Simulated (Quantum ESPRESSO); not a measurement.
# TbO2 (Fm-3m) in Quantum ESPRESSO: phonons with PBE

Aim: the phonons of TbO2 with PBE.

Program: Quantum ESPRESSO 7.5. These are calculated values, not measurements. Logs are shortened: lines on timing, memory, paths and dates and some standing lists are left out, and cuts for length are marked.

### Step 1. The structure

It takes space group Fm-3m (No. 225, cubic). The conventional cell has a = 5.220 Å, b = 5.220 Å, c = 5.220 Å, α = 90.00°, β = 90.00°, γ = 90.00°. Tb (site symmetry m-3m) has 8 O at 2.26 Å as nearest neighbours. O (site symmetry -43m) has 4 Tb at 2.26 Å as nearest neighbours.

### Step 2. Phonons, PBE, collinear spin, ferromagnetic start

pw.in reads:

```
&CONTROL
  calculation = 'scf'
  prefix = 'pwscf'
  outdir = './tmp'
  pseudo_dir = './pseudo'
  tprnfor = .true.
  tstress = .true.
  disk_io = 'low'
/
&SYSTEM
  ibrav = 0
  nat = 3
  ntyp = 2
  ecutwfc = 52
  ecutrho = 312
  nbnd = 26
  occupations = 'smearing'
  smearing = 'mp'
  degauss = 0.01469973
  nspin = 2
  starting_magnetization(1) = 0.3158
  starting_magnetization(2) = 0
/
&ELECTRONS
  conv_thr = 6d-10
  electron_maxstep = 120
  mixing_beta = 0.3
/
ATOMIC_SPECIES
Tb   158.9254 Tb.GGA_PBE-JTH.UPF
O     15.9990 O.GGA_PBE-JTH.UPF
CELL_PARAMETERS angstrom
   0.0000000000    2.6100000000    2.6100000000
   2.6100000000    0.0000000000    2.6100000000
   2.6100000000    2.6100000000    0.0000000000
ATOMIC_POSITIONS crystal
Tb     0.0000000000    0.0000000000    0.0000000000
O      0.7500000000    0.7500000000    0.7500000000
O      0.2500000000    0.2500000000    0.2500000000
K_POINTS automatic
8 8 8 0 0 0
```

relax.in reads:

```
&CONTROL
  calculation = 'vc-relax'
  prefix = 'pwscf'
  outdir = './tmp'
  pseudo_dir = './pseudo'
  tprnfor = .true.
  tstress = .true.
  disk_io = 'low'
  nstep = 40
  forc_conv_thr = 0.0001
  etot_conv_thr = 1d-06
/
&SYSTEM
  ibrav = 0
  nat = 3
  ntyp = 2
  ecutwfc = 52
  ecutrho = 312
  nbnd = 26
  occupations = 'smearing'
  smearing = 'mp'
  degauss = 0.01469973
  nspin = 2
  starting_magnetization(1) = 0.3158
  starting_magnetization(2) = 0
/
&ELECTRONS
  conv_thr = 6d-10
  electron_maxstep = 120
  mixing_beta = 0.3
/
&IONS
  ion_dynamics = 'bfgs'
/
&CELL
  cell_dynamics = 'bfgs'
  press = 0
  press_conv_thr = 0.2
/
ATOMIC_SPECIES
Tb   158.9254 Tb.GGA_PBE-JTH.UPF
O     15.9990 O.GGA_PBE-JTH.UPF
CELL_PARAMETERS angstrom
   0.0000000000    2.6100000000    2.6100000000
   2.6100000000    0.0000000000    2.6100000000
   2.6100000000    2.6100000000    0.0000000000
ATOMIC_POSITIONS crystal
Tb     0.0000000000    0.0000000000    0.0000000000
O      0.7500000000    0.7500000000    0.7500000000
O      0.2500000000    0.2500000000    0.2500000000
K_POINTS automatic
8 8 8 0 0 0
```

scf2.in reads:

```
&CONTROL
  calculation = 'scf'
  prefix = 'pwscf'
  outdir = './tmp'
  pseudo_dir = './pseudo'
  tprnfor = .true.
  tstress = .true.
  disk_io = 'low'
/
&SYSTEM
  ibrav = 0
  nat = 3
  ntyp = 2
  ecutwfc = 52
  ecutrho = 312
  nbnd = 26
  occupations = 'fixed'
  nspin = 2
  starting_magnetization(1) = 0.3158
  starting_magnetization(2) = 0
  tot_magnetization = 7
/
&ELECTRONS
  conv_thr = 1d-13
  electron_maxstep = 120
  mixing_beta = 0.3
  startingpot = 'file'
  startingwfc = 'file'
/
ATOMIC_SPECIES
Tb   158.9254 Tb.GGA_PBE-JTH.UPF
O     15.9990 O.GGA_PBE-JTH.UPF
CELL_PARAMETERS angstrom
   0.0000000000    2.6886731146    2.6886731146
   2.6886731146    0.0000000000    2.6886731146
   2.6886731146    2.6886731146    0.0000000000
ATOMIC_POSITIONS crystal
Tb     0.0000000000    0.0000000000    0.0000000000
O      0.7500000000    0.7500000000    0.7500000000
O      0.2500000000    0.2500000000    0.2500000000
K_POINTS automatic
8 8 8 0 0 0
```

ph.in reads:

```
phonons of TbO2
&INPUTPH
  prefix = 'pwscf'
  outdir = './tmp'
  tr2_ph = 1d-18
  fildyn = 'dyn'
  niter_ph = 90
  alpha_mix(1) = 0.7
  epsil = .true.
/
0.0000000000 0.0000000000 0.0000000000
```

dynmat.in reads:

```
&INPUT
  fildyn = 'dyn'
  asr = 'crystal'
  lperm = .true.
  filout = 'dynmat.disp'
  fileig = 'dynmat.eig'
/
```

dynmat_lo.in reads:

```
&INPUT
  fildyn = 'dyn'
  asr = 'crystal'
  filout = 'dynmat_lo.disp'
  fileig = 'dynmat_lo.eig'
  q(1) = 0
  q(2) = 0
  q(3) = 1
/
```

Potentials or basis: JTH 2.0 PBE.

Run with:

```sh
$ OMP_NUM_THREADS=1 mpirun -n 4 pw.x -nk 4 -in pw.in > pw.out
$ OMP_NUM_THREADS=1 mpirun -n 4 pw.x -nk 4 -in relax.in > relax.out
$ OMP_NUM_THREADS=1 mpirun -n 4 pw.x -nk 4 -in scf2.in > scf2.out
$ OMP_NUM_THREADS=1 mpirun -n 4 ph.x -nk 4 -in ph.in > ph.out
$ OMP_NUM_THREADS=1 mpirun -n 1 dynmat.x -in dynmat.in > dynmat.out
$ OMP_NUM_THREADS=1 mpirun -n 1 dynmat.x -in dynmat_lo.in > dynmat_lo.out
```

pw.out:

```text
This program is part of the open-source Quantum ESPRESSO suite
     for quantum simulation of materials; please cite
         "P. Giannozzi et al., J. Phys.:Condens. Matter 21 395502 (2009);
         "P. Giannozzi et al., J. Phys.:Condens. Matter 29 465901 (2017);
         "P. Giannozzi et al., J. Chem. Phys. 152 154105 (2020);
     in publications or presentations arising from this work. More details at

     file Tb.GGA_PBE-JTH.UPF: wavefunction(s)  5S 6S 5P 0P 5D 0D 4F 0F renormalized
     file O.GGA_PBE-JTH.UPF: wavefunction(s)  0S 2P 0P renormalized
     Message from routine setup:
     using ibrav=0 with symmetry is DISCOURAGED, use correct ibrav instead

     K-points division:     npool     =       4
     Subspace diagonalization in iterative solution of the eigenvalue problem:
     a serial algorithm will be used

     G-vector sticks info
     --------------------
     sticks:   dense  smooth     PW     G-vecs:    dense   smooth      PW
     Sum        1039     691    211                22227    12051    2085

     Using Slab Decomposition

     bravais-lattice index     =            0
     lattice parameter (alat)  =       6.9752  a.u.
     unit-cell volume          =     239.9651 (a.u.)^3
     number of atoms/cell      =            3
     number of atomic types    =            2
     number of electrons       =        31.00
     number of Kohn-Sham states=           26
     kinetic-energy cutoff     =      52.0000  Ry
     charge density cutoff     =     312.0000  Ry
     scf convergence threshold =      6.0E-10
     mixing beta               =       0.3000
     number of iterations used =            8  plain     mixing
     Exchange-correlation= SLA PW PBX PBC
                           (   1   4   3   4   0   0   0)

     celldm(1)=   6.975163  celldm(2)=   0.000000  celldm(3)=   0.000000
     celldm(4)=   0.000000  celldm(5)=   0.000000  celldm(6)=   0.000000

     crystal axes: (cart. coord. in units of alat)
               a(1) = (   0.000000   0.707107   0.707107 )
               a(2) = (   0.707107   0.000000   0.707107 )
               a(3) = (   0.707107   0.707107   0.000000 )

     reciprocal axes: (cart. coord. in units 2 pi/alat)
               b(1) = ( -0.707107  0.707107  0.707107 )
               b(2) = (  0.707107 -0.707107  0.707107 )
               b(3) = (  0.707107  0.707107 -0.707107 )

     PseudoPot. # 1 for Tb read from file:
     Tb.GGA_PBE-JTH.UPF
     Pseudo is Projector augmented-wave + core cor, Zval = 19.0
     Generated using ATOMPAW code
     Shape of augmentation charge: SINC**2
     Using radial grid of 1111 points,  8 beta functions with:
                l(1) =   0
                l(2) =   0
                l(3) =   1
                l(4) =   1
                l(5) =   2
                l(6) =   2
                l(7) =   3
                l(8) =   3
     Q(r) pseudized with 0 coefficients

     PseudoPot. # 2 for O  read from file:
     O.GGA_PBE-JTH.UPF
     Pseudo is Projector augmented-wave + core cor, Zval =  6.0
     Generated using ATOMPAW code
[... 69 lines left out ...]
     Starting wfcs are   48 randomized atomic wfcs
     Checking if some PAW data can be deallocated...

     Self-consistent Calculation

     iteration #  1     ecut=    52.00 Ry     beta= 0.30
     Davidson diagonalization with overlap
     ethr =  1.00E-02,  avg # of iterations =  4.6

     total energy              =    -811.79105053 Ry
     estimated scf accuracy    <       1.89767224 Ry
[... 290 lines left out ...]
     iteration # 28     ecut=    52.00 Ry     beta= 0.30
     Davidson diagonalization with overlap
     ethr =  8.16E-11,  avg # of iterations =  1.0
     Minimization algorithm failed to find Fermi energy: reverting to bisection
     Possible cause: smearing is larger than the electronic band-gap.

     Magnetic moment per site  (integrated on atomic sphere of radius R)
     atom   1 (R=0.253)  charge= 14.5190  magn=  6.0453
     atom   2 (R=0.253)  charge=  6.0679  magn=  0.3442
     atom   3 (R=0.253)  charge=  6.0679  magn=  0.3442

     End of self-consistent calculation

 ------ SPIN UP ------------

          k = 0.0000 0.0000 0.0000 (  1471 PWs)   bands (ev):

   -31.4596  -7.4906  -7.4906  -7.4906  -4.2715  -2.2543   8.9460   8.9460
     8.9460   8.9742   8.9742   8.9742   9.0989   9.0989   9.0989   9.4300
    13.2921  13.2921  13.2921  19.1500  19.1500  20.1822  25.3238  25.3238
    25.3238  29.0388
[... 178 lines left out ...]
   -31.3931  -8.5226  -8.3773  -7.7045  -2.3697  -2.3296   8.7361   8.9614
     8.9692   9.0223   9.1121   9.1519   9.1561   9.7725  10.2287  11.2553
    11.7263  12.7882  13.1185  19.3705  20.4818  22.3305  22.4646  23.7205
    26.3545  29.2274

          k =-0.7071 0.1768-0.0000 (  1532 PWs)   bands (ev):

   -31.3878  -8.8771  -8.0098  -7.7770  -2.9366  -1.7033   8.5326   8.9178
     9.0128   9.0170   9.0241   9.1478   9.1783   9.1970  10.8882  11.4893
    12.1300  12.3524  13.6371  19.0845  20.8626  21.7139  22.8810  23.4478
    27.9895  28.6597

          k =-0.7071 0.3536 0.0000 (  1540 PWs)   bands (ev):

   -31.3878  -8.4861  -8.4861  -7.7813  -2.2753  -2.2753   8.6424   8.9691
     8.9691   9.0212   9.0989   9.1696   9.1696   9.8131   9.9232  11.7852
    11.7852  12.4243  13.5467  19.4847  20.5763  22.1477  22.1477  23.5100
    27.5895  29.9974

 ------ SPIN DOWN ----------

          k = 0.0000 0.0000 0.0000 (  1471 PWs)   bands (ev):

   -28.7334  -5.5566  -5.5566  -5.5566  -3.6738  -1.6546   9.4150   9.4150
     9.4150  12.7046  12.7046  12.7046  14.2164  14.2951  14.2951  14.2951
    15.0609  15.0609  15.0609  19.8191  19.8191  20.4976  26.3758  26.3758
    26.3758  29.4807
[... 178 lines left out ...]
   -28.6447  -6.9931  -6.8072  -5.8304  -1.4211  -1.4111  10.1917  10.3953
    11.5726  11.9780  12.4554  13.2201  13.9936  14.0962  14.1905  14.3980
    14.4162  14.4463  15.0274  19.9970  21.2521  23.1533  23.3434  24.6962
    26.9775  29.8522

          k =-0.7071 0.1768-0.0000 (  1532 PWs)   bands (ev):

   -28.6377  -7.4425  -6.2900  -5.9217  -2.2236  -0.5922   9.1602  11.1468
    11.7129  12.5856  12.6934  12.9389  14.0064  14.0376  14.0931  14.2614
    14.4701  14.5240  15.3219  19.6735  21.6820  22.5281  23.7761  24.4212
    28.5797  29.2155

          k =-0.7071 0.3536 0.0000 (  1540 PWs)   bands (ev):

   -28.6377  -6.9487  -6.9487  -5.9283  -1.3242  -1.3242   9.8702  10.3527
    12.0917  12.0917  12.6645  12.9984  13.9866  14.0655  14.0655  14.4077
    14.4287  14.4287  15.2678  20.1213  21.3529  22.9839  22.9839  24.4915
    28.2136  30.6527

     the Fermi energy is    13.8841 ev

!    total energy              =    -812.46694315 Ry
     total all-electron energy =      -812.466943 Ry
     estimated scf accuracy    <          4.3E-10 Ry
     smearing contrib. (-TS)   =       0.00147035 Ry
     internal energy E=F+TS    =    -812.46841350 Ry

     The total energy is F=E-TS. E is the sum of the following terms:
     one-electron contribution =    -114.66829800 Ry
     hartree contribution      =      68.90735303 Ry
     xc contribution           =     -38.42331941 Ry
     ewald contribution        =    -246.27915993 Ry
     one-center paw contrib.   =    -482.00498919 Ry

     total magnetization       =     7.00 Bohr mag/cell
     absolute magnetization    =     7.00 Bohr mag/cell

     convergence has been achieved in  28 iterations

     Forces acting on atoms (cartesian axes, Ry/au):

     atom    1 type  1   force =     0.00000000    0.00000000    0.00000000
     atom    2 type  2   force =    -0.00000000    0.00000000    0.00000000
     atom    3 type  2   force =     0.00000000    0.00000000    0.00000000

     Total force =     0.000000     Total SCF correction =     0.000000

     Computing stress (Cartesian axis) and pressure

          total   stress  (Ry/bohr**3)                   (kbar)     P=      181.50
   0.00123383  -0.00000000  -0.00000000          181.50       -0.00       -0.00
  -0.00000000   0.00123383  -0.00000000           -0.00      181.50       -0.00
  -0.00000000  -0.00000000   0.00123383           -0.00       -0.00      181.50

=------------------------------------------------------------------------------=
   JOB DONE.
=------------------------------------------------------------------------------=
```

Wall time 10 min (4 MPI ranks of AMD EPYC 9R45 (Zen 5), shared host); peak memory 1.1 GiB.

What came out:

```yaml
Free_energy: -11054.3681 eV
Relaxed_volume: 12.96 Å³/atom
Relaxed_cell: a = 3.802 Å, b = 3.802 Å, c = 3.802 Å, α = 60.00°, β = 60.00°, γ = 60.00°
Space_group_after_relaxing_to_0.05_Å: Fm-3m (No. 225)
Pressure_after_relaxing: -0.1 GPa
Net_moment: 7.00 μB per cell
Absolute_moment: 7.01 μB per cell
Site_moments: Tb +6.00; O +0.36 μB
Valence_electrons_inside_the_program's_atomic_spheres: Tb 14.52; O 6.07
Electronic_dielectric_tensor_diagonal: 16.66
Born_charges_mean_of_the_diagonal: Tb +5.67; O -2.83 e
Highest_phonon_frequency_at_Γ_LO-TO_splitting_left_out: 452 cm⁻¹
Static_dielectric_tensor_diagonal: 39.38
```

The path:
```
step  energy change (eV)  largest force (eV/Å)  pressure (GPa)  volume (Å³)
   1              0.0000                0.0000           18.15        35.56
   2             -0.1720                0.0000           -0.28        38.95
   3             -0.1720                0.0000           -0.08        38.90
   4             -0.1720                0.0000            0.02        38.87
```

Final structure:
```xyz
3
Lattice="0.0000 2.6887 2.6887 2.6887 0.0000 2.6887 2.6887 2.6887 0.0000" Properties=species:S:1:pos:R:3 pbc="T T T"
Tb    0.0000    0.0000    0.0000
O     4.0330    4.0330    4.0330
O     1.3443    1.3443    1.3443
```

Levels at points of the mesh, in eV from the Fermi level:
Spin up:
| k point | band 16 | band 17 | band 18 | band 19 | band 20 | band 21 | band 22 | band 23 |
| --- | --- | --- | --- | --- | --- | --- | --- | --- |
| (0.00, 0.00, 0.00) | -4.34 | -0.53 | -0.53 | -0.53 | 5.23 | 5.23 | 5.85 | 10.57 |
| (0.00, 0.00, -0.50) | -2.37 | -1.89 | -1.30 | -1.30 | 5.86 | 5.86 | 7.67 | 8.84 |
| (0.00, -0.50, -0.50) | -2.39 | -1.36 | -1.36 | -0.13 | 4.83 | 6.86 | 7.16 | 8.93 |
Spin down:
| k point | band 8 | band 9 | band 10 | band 11 | band 12 | band 13 | band 14 | band 15 | band 16 | band 17 |
| --- | --- | --- | --- | --- | --- | --- | --- | --- | --- | --- |
| (0.00, 0.00, 0.00) | -3.86 | -3.86 | -0.96 | -0.96 | -0.96 | 0.26 | 0.41 | 0.41 | 0.41 | 1.07 |
| (0.00, 0.00, -0.50) | -2.97 | -1.93 | -1.79 | -1.33 | -1.33 | 0.06 | 0.23 | 0.23 | 0.41 | 0.61 |
| (0.00, -0.50, -0.50) | -2.10 | -2.10 | -0.94 | -0.77 | -0.77 | 0.14 | 0.14 | 0.19 | 0.28 | 0.62 |

Phonon frequencies in cm⁻¹ (negative: imaginary):
| q point | frequencies |
| --- | --- |
| (0.000, 0.000, 0.000) | -10 -10 -10 259 259 259 452 452 452 |

Electronic dielectric tensor:
```
16.66  0.00  0.00
 0.00 16.66  0.00
 0.00  0.00 16.66
```

Born effective charge tensors (e):
atom 1, Tb
```
5.67 0.00 0.00
0.00 5.67 0.00
0.00 0.00 5.67
```
atom 2, O
```
-2.83  0.00  0.00
 0.00 -2.83  0.00
 0.00  0.00 -2.83
```
atom 3, O
```
-2.83  0.00  0.00
 0.00 -2.83  0.00
 0.00  0.00 -2.83
```

Optical modes at Γ, degenerate ones joined:
```csv
cm⁻¹,components,symmetry,active in,"IR intensity, summed ((D/Å)²/amu)"
259,3,T1u,IR,83.49
452,3,T2g,Raman,0.00
```

Zone-centre frequencies without and with the macroscopic field along z (cm⁻¹):
|  | optical modes in rising order |
| --- | --- |
| without | 259 259 259 452 452 452 |
| with the field | 259 259 399 452 452 452 |

Static dielectric tensor, electrons and zone-centre modes:
```
39.38  0.00  0.00
 0.00 39.38  0.00
 0.00  0.00 39.38
```

Caveat: the mesh is thin for the dielectric tensor, Born charges and intensities, which usually come out too large; the magnetic or orbital state may not be the lowest; the gap is small at this level, which inflates the dielectric constant; on a mesh that holds Γ this program's dielectric tensor can be off by some percent beyond the error of the mesh; spin-orbit coupling is left out, which moves the levels of the heavy elements; without U or exact exchange the f levels are misplaced, which can close gaps and shift moments and volumes.
